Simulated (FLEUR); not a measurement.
**ZrB: equation of state with LDA**

Crystal: ZrB.

```
CELL_PARAMETERS angstrom
0.00000 2.32500 2.32500
2.32500 0.00000 2.32500
2.32500 2.32500 0.00000
ATOMIC_POSITIONS crystal
Zr 0.00000 0.00000 0.00000
B 0.50000 0.50000 0.50000
```

| Property | Result |
| --- | --- |
| Program | FLEUR MaX-R8.1 (later development tree) |
| Task | equation of state |
| Functional | LDA |
| Potentials or basis | all-electron |
| Basis | FLAPW |
| Kmax | 4.65 1/bohr |
| k mesh | 10 × 10 × 10 |
| Occupations | fermi-dirac, width 0.05 eV |
| Spin | no spin polarisation |

The equilibrium volume is 14.07 Å³/atom (rough: see the caveat) and the bulk modulus is 180 GPa (rough).

Energy against volume, from the lowest point:
| volume (Å³/atom) | energy (meV/atom) |
| --- | --- |
| 11.814 | 241.79 |
| 12.065 | 179.10 |
| 12.568 | 82.89 |
| 13.071 | 20.35 |
| 13.322 | 0.00 |

Caveat: the minimum lies near or beyond the end of the volumes run.
